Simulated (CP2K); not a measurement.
**SnSeS under changes of volume**

One of the cells (25.975 Å³/atom); the others are scaled copies at fixed shape and fractional positions:

```
Sn Se S
1.0
     3.76020    0.00000    0.00000
    -1.88010    3.25643    0.00000
     0.00000    0.00000    6.36403
Sn Se S
1 1 1
Direct
  0.33333 0.66667 0.00765
  0.00000 0.00000 0.75771
  0.66667 0.33333 0.23464
```

The cell comes from a database or a generator and needn't be the stable form of this composition.

* Program: CP2K 2026.2
* Functional: PBEsol
* Potentials or basis: POTENTIAL_UZH Sn GTH-PBE-q4, Se GTH-PBE-q6, S GTH-PBE-q6; TZVP-MOLOPT-PBE-GTH basis
* Density cutoff: 6123 eV
* k mesh: 8 × 8 × 4
* Occupations: fermi-dirac, width 0.05 eV
* Spin: no spin polarisation

| volume (Å³/atom) | energy over the lowest point (meV/atom) | pressure (GPa) | gap on the mesh (eV) | largest force (eV/Å) |
| --- | --- | --- | --- | --- |
| 24.417 | ? | ? | ? | ? |
| 24.936 | 29.61 | 5.4 | 1.00 | 0.953 |
| 25.456 | 14.88 | 3.7 | 0.97 | 0.738 |
| 25.975 | 5.38 | 2.2 | 0.94 | 0.540 |
| 26.495 | 0.59 | 0.8 | 0.90 | 0.356 |
| 27.015 | 0.00 | -0.4 | 0.87 | 0.186 |
| 27.534 | 3.19 | -1.5 | 0.84 | 0.084 |

What does the run at 24.417 Å³/atom give?

Energy over the lowest point 50.18 meV/atom; pressure 7.3 GPa; gap on the mesh 1.04 eV; largest force 1.202 eV/Å.

Worked out: A Birch-Murnaghan fit of order 3 (a polynomial in V^(-2/3)) to the other rows has its minimum at 26.83 Å³/atom with B0 = V·E''(V) = 62 GPa and B' = 4.6 at fixed shape and positions, which overstates the stiffness. It gives 50.15 meV/atom at 24.417 Å³/atom, against the run's 50.18, and -dE/dV = 7.3 GPa, against 7.3. A straight line through the other rows of the gap, of slope -1.64 eV per unit of ln V, extrapolates to 1.04 eV, against the run's 1.04.

Energies are extrapolated to zero smearing.

Caveats: the potentials were made for another functional, which shifts forces and pressure; spin-orbit coupling is left out, which moves the levels of the heavy elements; this functional lacks dispersion, which binds the layers, so the pressure and a relaxed spacing across them are unreliable; the basis of atomic orbitals isn't converged, which shifts pressures, moduli and gaps.

A mesh can miss the band edges.

Timing: 7 timed runs behind this (PBEsol single point; inputs of 3 atoms) needed 9.8 to 13 s of wall time each (median 10 s), on one thread of AMD EPYC 9R45 (Zen 5). Launch command: `OMP_NUM_THREADS=1 cp2k.psmp -i snses_eos.inp -o snses_eos.out`. The hosts were shared with other jobs.
